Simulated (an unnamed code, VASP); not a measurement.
# LiBr: VASP beside the unnamed code

Contents of INCAR:

```
SYSTEM = LiBr
PREC = Accurate
ENCUT = 600
EDIFF = 1E-6
ISMEAR = 1
SIGMA = 0.02
LREAL = .False.
LASPH = .True.
NELM = 100
ALGO = Normal
ISIF = 3
LWAVE = .False.
LCHARG = .False.
GGA = PE
IBRION = 2
NSW = 50
EDIFFG = -0.01
```

Contents of KPOINTS:

```
regular mesh
0
Gamma
  5 5 3
  0 0 0
```

File POSCAR:

```
LiBr
1.0
    4.1398709800      0.0000000000      0.0000000000
   -2.0699354900      3.5852334400      0.0000000000
    0.0000000000      0.0000000000      6.6932914900
Li Br
2 2
Direct
    0.6666666667      0.3333333333      0.8768752400
    0.3333333333      0.6666666667      0.3768752400
    0.6666666667      0.3333333333      0.4981227600
    0.3333333333      0.6666666667      0.9981227600
```

Input for the unnamed code:

```yaml
crystal:
  lattice:
    - [4.13987098, 0.0, 0.0]
    - [-2.06993549, 3.58523344, 0.0]
    - [0.0, 0.0, 6.69329149]
  atoms:
    - { symbol: Li, position: [0.6666666666666665, 0.3333333333333333, 0.8768752400000001] }
    - { symbol: Li, position: [0.3333333333333333, 0.6666666666666666, 0.37687524] }
    - { symbol: Br, position: [0.6666666666666665, 0.3333333333333333, 0.49812276] }
    - { symbol: Br, position: [0.3333333333333333, 0.6666666666666666, 0.99812276] }
basis:
  ecutwfc: 450.0
kpoints:
  mp_grid:
    grid: [5, 5, 3]
hamiltonian:
  xc: pbe
scf:
  occupations:
    method: cold
    width: 0.02
relax:
  max_steps: 30
  cell: {}
output:
  write_density: true
  write_potential: true
  volumetric_format: [xsf, npy]
```

The cell comes from a database or a generator and needn't be the stable form of this composition.

Alike in both runs: task relaxation of cell and atoms; functional PBE; k mesh 5 × 5 × 3; no spin polarisation.

|  | VASP | unnamed code |
| --- | --- | --- |
| version | VASP 6.6.1 | unnamed code |
| potentials or method | VASP PAW PBE potentials, release 64 (Li_sv, Br) | plane waves, PAW |
| plane-wave cutoff (eV) | 600 | 450 |
| occupations | methfessel-paxton of order 1, width 0.02 eV | cold, width 0.02 eV |
| valence electrons in the cell | 20 | 20 |

The unnamed code gave:

```
gap on the k mesh at the Fermi level, each at its own relaxed structure (eV) : 4.92
relaxed volume (Å³/atom)                                                     : 25.65
relaxed cell length with the largest relative difference (Å)                 : 4.189
energy change over the relaxation (meV/atom)                                 : -2
```

Task: Estimate VASP's values.

Result: gap on the k mesh at the Fermi level, each at its own relaxed structure (eV): 4.93; relaxed volume (Å³/atom): 25.57; relaxed cell length with the largest relative difference (Å): 4.183; energy change over the relaxation (meV/atom): -1.

Caveats: the cutoff is under 1.25 times the usual one of these potentials, so pressure, stress and relaxed cells hold a basis-set (Pulay) error (VASP). As with any semilocal functional, this PBE gap is likely too small.
